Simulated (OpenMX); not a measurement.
Runs of OpenMX 3.8.5 on KNbO3. The structure is cubic, space group Pm-3m (No. 221). Conventional cell: a = 4.029 Å, b = 4.029 Å, c = 4.029 Å, α = 90.00°, β = 90.00°, γ = 90.00°. Nb (site symmetry m-3m) is surrounded by 6 O at 2.01 Å. K (site symmetry m-3m) is surrounded by 12 O at 2.85 Å. Around O (site symmetry 4/mmm) lie 2 Nb at 2.01 Å. Measurements of this composition are mostly on another form, of space group No. 38.

```tsv
task	potentials or basis	spin	k mesh	SCF threshold	max SCF cycles	grid points, held for all volumes	gap on the mesh (eV)	pressure (GPa)	V0 of scaled cells (Å³/atom)	B0 (GPa)
band structure	OpenMX 2013 PBE set, Nb7.0-s3p2d1, K10.0-s3p2, O6.0-s2p2, grid cutoff 400 Ry	off	7 × 7 × 7	1e-08 Ha	100	-	1.14	6.8	-	-
band structure	OpenMX 2013 PBE set, Nb7.0-s3p2d1, K10.0-s3p2, O6.0-s2p2, grid cutoff 400 Ry	non-collinear, zero start, SOC	5 × 5 × 5	1e-07 Ha	100	-	1.13	-	-	-
equation of state	OpenMX 2013 PBE set, Nb7.0-s3p2d1, K10.0-s3p2, O6.0-s2p2, fixed grid of 48 × 48 × 48 points	off	7 × 7 × 7	1e-08 Ha	-	48 × 48 × 48	-	-	(a)	(b)
equation of state	OpenMX 2013 PBE set, Nb7.0-s3p2d2f1, K10.0-s3p2d2, O6.0-s3p2d2, fixed grid of 48 × 48 × 48 points	off	7 × 7 × 7	1e-08 Ha	-	48 × 48 × 48	-	-	12.95	186
band structure	OpenMX 2013 PBE set, Nb7.0-s3p2d2f1, K10.0-s3p2d2, O6.0-s3p2d2, grid cutoff 400 Ry	off	7 × 7 × 7	1e-08 Ha	100	-	1.41	(c)	-	-
```

Alike in all rows: level PBE; cell as given; smearing fermi-dirac 0.05 eV.

Question: Fill in the values left out.

Answer: (a) 13.57; (b) 169; (c) -2.1.

Caveats: the basis of atomic orbitals isn't converged, which shifts pressures, moduli and gaps; volumes in these bases differ from converged ones by about 1 %, for some elements by several (some runs); total energies with and without spin-orbit coupling shouldn't be compared in this program (some runs); the mesh misses the band edges, which the band path finds closer together (some runs).

A k mesh can miss the band edges, and rows without SOC leave out spin-orbit coupling on Nb.

Wall time of the runs with 5 atoms in the input, where recorded: PBE band structure with spin-orbit coupling, 4.6 min; PBE band structure (2 runs), 2.8 to 8.9 min each. They ran on one thread of Arm Neoverse V1. Launch command: `openmx KNbO3.dat -nt 1 > KNbO3.std`. The times give a sense of scale, and aren't a controlled comparison. The hosts were shared with other jobs.
